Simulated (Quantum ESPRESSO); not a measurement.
InRh:

```
In Rh
1.0
     3.19600    0.00000    0.00000
     0.00000    3.19600    0.00000
     0.00000    0.00000    3.19600
In Rh
1 1
Direct
  0.50000 0.50000 0.50000
  0.00000 0.00000 0.00000
```

| Property | Result |
| --- | --- |
| Program | Quantum ESPRESSO 7.5 |
| Task | single point |
| Functional | PBE |
| Potentials or basis | SSSP 1.3 efficiency PBE |
| Cutoff | 816 eV |
| Density cutoff | 5987 eV |
| k mesh | 8 × 8 × 8 |
| Occupations | fermi-dirac, width 0.05 eV |
| Spin | no spin polarisation |

On this cell: pressure 5.9 GPa; largest force zero by symmetry; band gap on the k mesh none (metal or under the smearing width).

The same run follows on a disturbed copy (atoms moved at random, drawn with an rms of 0.05 Å):

```
In Rh
1.0
     3.19600    0.00000    0.00000
     0.00000    3.19600    0.00000
     0.00000    0.00000    3.19600
In Rh
1 1
Direct
  0.47901 0.49434 0.48482
  0.99671 0.98685 0.99456
```

Q: What does the disturbed cell give?

A: The energy (extrapolated to zero smearing) moves by +8.0 meV/atom; pressure 6.2 GPa; largest force 0.464 eV/Å; band gap on the k mesh none (metal or under the smearing width).

Forces on the atoms (eV/Å):
```
In   0.380 -0.163  0.211
Rh  -0.380  0.163 -0.211
```

Stress tensor (GPa, compression positive):
```
 6.09 -0.20  0.25
-0.20  6.29 -0.11
 0.25 -0.11  6.26
```

Cost: of two timed runs behind this (PBE single point; inputs of 2 atoms), the shorter took 33 s of wall time and the longer 3.7 min, on one thread of Arm Neoverse N1. Launch command: `OMP_NUM_THREADS=1 pw.x -in pw.in > pw.out`. The hosts were shared, so the times are rough.
